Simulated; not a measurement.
**YVO₄: gradients before and after relaxing the atoms**

Start: an entry of the Crystallography Open Database (COD).

Space group I4_1/amd:1 (No. 141); a = 7.1183, c = 6.2893 Å.

| site | Wyckoff | site symmetry | x | y | z |
| --- | --- | --- | --- | --- | --- |
| Y | 4a | -4m2 | 0.0000 | 0.5000 | 0.2500 |
| V | 4b | -4m2 | 0.0000 | 0.0000 | 0.5000 |
| O | 16h | .m. | 0.0000 | 0.1842 | 0.3258 |

One atom of each set is listed; the run and its k-mesh use a cell of 12 atoms with edges of 5.93, 5.93, 5.93 Å.

All values are calculated (DFT, PBE, plane waves and PAW (field gradients read without the response of the frozen cores, which leaves them typically 4 to 6 % off), scalar-relativistic, 420 eV cutoff, Γ-centred 5×5×5 k-points, Fermi–Dirac smearing 0.02 eV), not measured.

The largest force at the start is 0.23 eV/Å. Relaxing the ions at fixed cell moves them by 0.007 Å at most (atom 6, O) and 0.005 Å rms. End positions:

Y (0.0000, 0.5000, 0.2500)
V (0.0000, 0.0000, 0.5000)
O (0.0000, 0.1851, 0.3260)

| site | moved (Å) | first shell before | first shell after | V_zz before (10²¹ V/m²) | η before |
| --- | --- | --- | --- | --- | --- |
| Y | 0.000 | 8 O at 2.30–2.43 Å | 8 O at 2.29–2.44 Å | 4.33 | 0.00 |
| V | 0.000 | 4 O at 1.71 Å | 4 O at 1.71 Å | -4.24 | 0.00 |
| O | 0.007 | 1 V at 1.71 Å | 1 V at 1.71 Å | 1.84 | 0.95 |

(1) What are V_zz and η after the relaxation?

Results:

(1) 

```
site  V_zz after  η after  change of V_zz
   Y        4.76     0.00           +0.43
   V       -4.01     0.00           +0.23
   O        1.87     0.97           +0.03
```

The largest change of V_zz is on Y, from 4.33 to 4.76. In per cent, |V_zz| changes by +10 on Y, -5 on V, +1 on O (all sites that start above 0.5).

Without spin–orbit coupling (the program notes it for Y) the gradients can shift by some per cent, and by up to a factor of two, as the program warns.

Cost: of two timed runs behind this (inputs of 12 atoms), the shorter needed 4.2 s of wall time and the longer 9.6 s, on one thread of AMD EPYC 9R45 (Zen 5). Launch command: `dft run input.yaml --threads 1 --pin off --max-ram 3072MiB --backend cpu --events-out ev --progress --plain --runs-dir out`. The hosts were shared with other jobs. The program was a development build.
